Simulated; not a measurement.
**ZnAg under changes of volume**

One of the cells (15.717 Å³/atom); the others are scaled copies at fixed shape and fractional positions:

```
Ag Zn
1.0
     3.15600    0.00000    0.00000
     0.00000    3.15600    0.00000
     0.00000    0.00000    3.15600
Ag Zn
1 1
Direct
  0.00000 0.00000 0.00000
  0.50000 0.50000 0.50000
```

| Item | Value |
| --- | --- |
| Program | unnamed code |
| Functional | PBE |
| Potentials or basis | built-in PAW |
| Cutoff | 420 eV (not typed: the program's choice for these potentials) |
| k mesh | 8 × 8 × 8 |
| Occupations | fermi-dirac, width 0.05 eV |
| Spin | no spin polarisation |

```tsv
volume (Å³/atom)	energy over the lowest point (meV/atom)	pressure (GPa)
14.774	41.90	10.6
15.089	23.95	7.7
15.403	11.36	5.1
15.717	?	?
16.032	0.00	0.8
16.346	0.13	-1.0
16.660	3.58	-2.5
```

**Question.** What does the run at 15.717 Å³/atom give?

**Answer.** Energy over the lowest point 3.57 meV/atom; pressure 2.8 GPa.

Worked out: A Birch-Murnaghan fit of order 3 (a polynomial in V^(-2/3)) to the other rows has its minimum at 16.17 Å³/atom with B0 = V·E''(V) = 93 GPa and B' = 5.2. It gives 3.58 meV/atom at 15.717 Å³/atom, against the run's 3.57, and -dE/dV = 2.9 GPa, against 2.8.

Energies are extrapolated to zero smearing.

Cost: 7 timed runs behind this (PBE single point; inputs of 2 atoms) took 0.81 to 1.1 s of wall time each (median 0.85 s), on 2 threads of Arm Neoverse V1. Launch command: `dft run input.yaml --threads 2 --pin off --max-ram 5120MiB --backend cpu --events-out ev --progress --plain --runs-dir out`. The hosts were shared, so the times are rough. The program was a development build.
